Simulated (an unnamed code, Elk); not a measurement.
## Do two all-electron codes agree on CuPt?

```
Cu Pt
1.0
     1.36230    0.78652    4.24445
    -1.36230    0.78652    4.24445
     0.00000   -1.57305    4.24445
Cu Pt
1 1
Direct
  0.00000 0.00000 0.00000
  0.50000 0.50000 0.50000
```

Atom numbers follow the list: Cu1, Pt2.

The cell is the one relaxed in the Materials Project (mp-644311), not relaxed further here; entries there can be hypothetical.

Spin polarisation is left out, and whether a magnetic state lies lower isn't shown here.

Spin–orbit coupling is left out, though it moves levels of the heavy atoms by tenths of an eV or more.

Methods: DFT, PBE, all-electron LAPW, scalar-relativistic (unnamed code); DFT, PBE, all-electron APW+lo, Dirac cores, scalar-relativistic bands (Elk 11.2.3 with local patches).

For LAPW: a Γ-centred 17×17×17 k mesh, Fermi–Dirac smearing of 0.08 eV, basis error target 0.5 meV/atom, no spin polarisation. Elk uses a Γ-centred 14×14×14 k mesh, Fermi–Dirac smearing of 0.0816 eV, R·Kmax = 8 on the mean sphere radius, lmax = 10.

Levels are in eV from the Fermi level of each run, named by the unnamed code's filling and matched by band index.

Give the gap or its absence and band levels at some symmetry points as each program finds them.

Gap: none: with an odd electron count and no spin polarisation the bands can't all be full, a metal in this set-up (spin order or a larger cell could open a gap).
```csv
quantity,unnamed code,Elk,difference
"third level below zero at S2 (0.655, 0.000, 0.345)",-1.684,-1.664,+0.020
"highest filled level at S2 (0.655, 0.000, 0.345)",-0.637,-0.608,+0.029
"lowest empty level at S2 (0.655, 0.000, 0.345)",3.829,3.831,+0.002
"third empty level at S2 (0.655, 0.000, 0.345)",5.582,5.590,+0.008
"third level below zero at H0 (0.500, -0.190, 0.190)",-1.779,-1.760,+0.019
"highest filled level at H0 (0.500, -0.190, 0.190)",-0.552,-0.521,+0.031
"lowest empty level at H0 (0.500, -0.190, 0.190)",3.731,3.733,+0.002
"third empty level at H0 (0.500, -0.190, 0.190)",5.822,5.851,+0.029
"third level below zero at S0 (0.345, -0.345, 0.000)",-1.684,-1.664,+0.020
"highest filled level at S0 (0.345, -0.345, 0.000)",-0.637,-0.608,+0.029
"lowest empty level at S0 (0.345, -0.345, 0.000)",3.829,3.831,+0.002
"third empty level at S0 (0.345, -0.345, 0.000)",5.582,5.590,+0.008
```

How closely do the listed levels (all under 8 eV) agree, and where least?

On average within 17 meV; the largest difference is 31 meV, for the highest filled level at H0 (0.500, -0.190, 0.190). Mesh, smearing or basis can differ between the runs, so the differences give a measure of numerical error and don't rank the programs.

Wall time of the runs with 2 atoms in the input: unnamed code, 1.9 min on one thread of Intel Xeon 6975P-C (Granite Rapids). The times give a sense of scale. Some hosts were shared, so the times are rough. The unnamed code was a development build.
